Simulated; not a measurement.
# Relaxing InCu2

The calculation used DFT r2SCAN, scalar-relativistic, plane waves, PAW. Cutoff 500 eV, Γ-centred k mesh, Gaussian smearing, no spin polarisation in the final step.

The start is a database structure of InCu2, space group P6_3/mmc (No. 194).

```yaml
crystal:
  lattice:
    - [4.29430, 0.00000, 0.00000]
    - [-2.14715, 3.71897, 0.00000]
    - [0.00000, 0.00000, 5.23280]
  atoms:
    - { symbol: In, position: [0.33333, 0.66667, 0.75000] }
    - { symbol: In, position: [0.66667, 0.33333, 0.25000] }
    - { symbol: Cu, position: [0.33333, 0.66667, 0.25000] }
    - { symbol: Cu, position: [0.66667, 0.33333, 0.75000] }
    - { symbol: Cu, position: [0.00000, 0.00000, 0.00000] }
    - { symbol: Cu, position: [0.00000, 0.00000, 0.50000] }
```

Steps on the 6×6×4 mesh (6 atoms). 5 of 5 steps are shown, and the free energy counts from the last. Trial steps that were taken back and renewals of the plane-wave basis can be among the rows.

```csv
step,ΔF (meV/atom),V (Å³/atom),P (GPa)
1,26.6,13.93,8.97
2,1.4,14.82,0.38
3,0.8,14.86,-0.01
4,0.6,14.86,0.01
5,0.0,14.86,0.06
```

A final relaxation ran on a 12×12×8 mesh. The relaxed crystal, P6_3/mmc (No. 194):

Space group P6_3/mmc (No. 194). a = 4.414 Å, b = 4.414 Å, c = 5.287 Å, α = 90.00°, β = 90.00°, γ = 120.00°
| atom | site | symmetry | x | y | z |
| --- | --- | --- | --- | --- | --- |
| In | 2d | -6m2 | 0.3333 | 0.6667 | 0.7500 |
| Cu | 2c | -6m2 | 0.3333 | 0.6667 | 0.2500 |
| Cu | 2a | -3m. | 0.0000 | 0.0000 | 0.0000 |

```json
{"Volume per atom": "14.87 Å³", "Density": "9.00 g/cm³", "Energy over the elements": "0.06 eV/atom", "Gap on the 12×12×8 mesh": "0 eV (a metal)"}
```

The zero of energy is the elements' standard structures at the same level; no fitted shifts are applied.

The final run used a 12×12×8 mesh on its 6-atom cell and 0.10 eV smearing. For metals, differences of a few meV/atom aren't resolved.

Symmetry constrained the relaxation, so the result can be a saddle point.

Cost: 3 runs of about 7.8 core-minutes in all, on Arm Neoverse V2 (shared hosts).